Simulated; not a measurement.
# Putting H into CdAg

All numbers below come from DFT PBE, scalar-relativistic, plane waves, PAW.

Cutoff 420 eV; k points 10×10×10 on the computed 2-atom cell (Γ-centred); Gaussian smearing, width 0.10 eV; no spin polarisation for the host; each changed cell takes a mesh and smearing chosen by its own gap and starts from the host's moments or customary ones, or runs without spin. Cells and atoms are relaxed to the nearest stationary point that keeps the symmetry of their start (forces under 0.02 to 0.04 eV/Å, stress under 0.1 to 0.2 GPa); energies are at zero smearing, without zero-point or thermal terms.

Relaxed host (gap on the mesh 0 eV):

```
Cd Ag
1.0
     3.38470    0.00000    0.00000
     0.00000    3.38470    0.00000
     0.00000    0.00000    3.38470
Cd Ag
1 1
Direct
  0.50000 0.50000 0.50000
  0.00000 0.00000 0.00000
```

Cases: (1) 1 H in a 2×2×1 repeat of the cell, at (0.000 0.125 0.500) in fractions of that repeat, 1.89 Å from the nearest atom of the relaxed host.

Give the energy per H taken from half an H2 molecule (negative: uptake is favourable), the swelling and the final surroundings.

```csv
case,formula,energy per H (eV),ΔV (%),principal strains (%),nearest host atoms of the first H,gap (eV)
1,Cd4Ag4H,0.90,+4.4,+4.8 +1.7 -2.0,4 (AgCd) from 1.91 Å,0
```

Each ion keeps what symmetry its start has, so a lower place off a symmetric site can be missed, above all for H.

Relaxed structure of case 1:

Space group Pmm2 (No. 25). a = 3.316 Å, b = 6.881 Å, c = 7.094 Å, α = 90.00°, β = 90.00°, γ = 90.00°
```
atom site symmetry x y z
  Cd    2h m..  0.5000  0.2388  0.2680
  Cd    2h m..  0.5000  0.2794  0.7490
  Ag    1b mm2  0.0000  0.5000  0.4795
  Ag    1b mm2  0.0000  0.5000  0.0282
  Ag    1a mm2  0.0000  0.0000  0.5365
  Ag    1a mm2  0.0000  0.0000  0.9566
   H    1c mm2  0.5000  0.0000  0.0902
```

In Cd4Ag4H a bond of the host changes by more than 0.6 Å or the volume by a third: the framework has rearranged or swollen or shrunk strongly, and the figure may no longer describe a topotactic step.

Cost: 2 runs of about 18 core-minutes in all, on Arm Neoverse V2 (shared hosts).